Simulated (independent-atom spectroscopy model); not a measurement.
## In₂Te₃: ion backscattering

Material: In₂Te₃, density 6.345 g/cm³ (from a DFT-relaxed cell). Simulated ion backscattering from a thin film (Rutherford cross sections with L'Ecuyer screening, mean atomic weights, no energy loss or resonances); ideal resolution, and atoms about as light as the ion give no peak.

Conditions: 0.3 MeV ¹H ions, scattering angle 170°.

| energy (keV) | assignment | relative intensity | kinematic factor | cross section (b/sr) |
| --- | --- | --- | --- | --- |
| 289.7 | In | 59.3 | 0.9658 | 34.1 |
| 290.7 | Te | 100.0 | 0.9691 | 38.3 |
